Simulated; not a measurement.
# Run times of several calculations on V4GeS8

Cell: 13 atoms, space group F222, a = 6.860 Å, b = 6.858 Å, c = 6.842 Å, α = 60.09°, β = 60.07°, γ = 59.84°.

All runs are DFT with the program on 1 thread of Intel Xeon 6975P-C (Granite Rapids) (x86_64; 16 cores open to the job, memory cap 3.0 GiB, no GPU), a shared host.

**Question.** Rank the runs by wall time, shortest first.
A. single point, r2SCAN, gradients read without the response of the cores, 500 eV, 6×6×6 k-points, smearing 0.05 eV
B. single point, PBE, gradients read without the response of the cores, 420 eV, 6×6×6 k-points, smearing 0.05 eV
C. single point, PBE, gradients read without the response of the cores, 420 eV, 5×5×5 k-points, smearing 0.02 eV

**Answer.** C (34 s, 0.66 GiB), B (55 s, 0.81 GiB), A (2.1 min, 1.3 GiB).
